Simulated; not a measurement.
**CuF2 under changes of volume**

One of the cells (16.882 Å³/atom); the others are scaled copies at fixed shape and fractional positions:

```xyz
3
Lattice="3.7470 0.0000 0.0000 0.0000 3.7470 0.0000 0.0000 0.0000 3.6073" Properties=species:S:1:pos:R:3 pbc="T T T"
Cu    0.0000    0.0000    0.0000
F     0.0000    1.8735    0.0000
F     1.8735    0.0000    0.0000
```

The cell comes from a database or a generator and needn't be the stable form of this composition.

* Program: an electronic-structure code
* Functional: r2SCAN
* Potentials or basis: all-electron LAPW, scalar-relativistic
* Cutoff: 456 eV (chosen from the basis error)
* Basis error allowed: 0.002 eV/atom
* k mesh: 7 × 7 × 7
* Occupations: fermi-dirac, width 0.05 eV
* Spin: no spin polarisation

```tsv
volume (Å³/atom)	energy over the lowest point (meV/atom)	pressure (GPa)
15.869	1.25	1.5
16.207	0.00	-0.3
16.545	2.29	-1.8
16.882	7.70	-3.2
17.220	15.91	-4.5
17.558	26.58	-5.6
17.895	?	?
```

Task: What does the run at 17.895 Å³/atom give?

Result: Energy over the lowest point 39.44 meV/atom; pressure -6.6 GPa.

Worked out: A Birch-Murnaghan fit of order 3 (a polynomial in V^(-2/3)) to the other rows has its minimum at 16.15 Å³/atom with B0 = V·E''(V) = 82 GPa and B' = 4.8 at fixed shape and positions, which overstates the stiffness. It gives 39.40 meV/atom at 17.895 Å³/atom, against the run's 39.44, and -dE/dV = -6.6 GPa, against -6.6.

Energies are extrapolated to zero smearing.

Caveats: an odd number of electrons without spin polarisation forces a metal; a magnetic or distorted state may lie lower; the run has no spin polarisation.

Timing: 7 timed runs behind this (r2SCAN single point; inputs of 3 atoms) took 15 s of wall time each, on 2 threads of Arm Neoverse V1. Launch command: `dft run input.yaml --threads 2 --pin off --max-ram 8192MiB --backend cpu --events-out ev --progress --plain --runs-dir out`. The hosts were shared, and the program was a development build.
